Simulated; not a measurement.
NaBi:

```
Bi Na
1.0
     3.40520    0.00000    0.00000
     0.00000    3.40520    0.00000
     0.00000    0.00000    4.86714
Bi Na
1 1
Direct
  0.00000 0.00000 0.00000
  0.50000 0.50000 0.50000
```

The cell is a database's computed one.

Base run:

| Property | Result |
| --- | --- |
| Program | unnamed code |
| Functional | r2SCAN |
| Potentials or basis | built-in PAW |
| Cutoff | 500 eV (not typed: the program's choice for these potentials) |
| k mesh | 8 × 8 × 6 |
| Occupations | fermi-dirac, width 0.05 eV |
| Spin | no spin polarisation |

Its results: band gap on the k mesh none (metal or under the smearing width); pressure 0.0 GPa.

Task: The run is repeated on the same cell with these changes: functional from r2SCAN to PBE; potentials or basis from built-in PAW to built-in PAW polarizable; cutoff from 500 eV (not typed: the program's choice for these potentials) to 420 eV (not typed: the program's choice for these potentials). What comes out?

Result: Band gap on the k mesh none (metal or under the smearing width); pressure 0.8 GPa.

Caveats: spin-orbit coupling is left out, which moves the levels of the heavy elements; the PAW data sets come from PBE, with cores solved anew for the run's functional, which leaves a small shift of forces and pressure (some runs).

Wall-clock times with 2 atoms in the input: PBE band structure, 1.6 s; r2SCAN band structure, 3.7 s. They ran on 2 threads of Intel Xeon Platinum 8581C (Emerald Rapids). The times give a sense of scale, and aren't a controlled comparison. The hosts were shared with other jobs. The program was a development build.
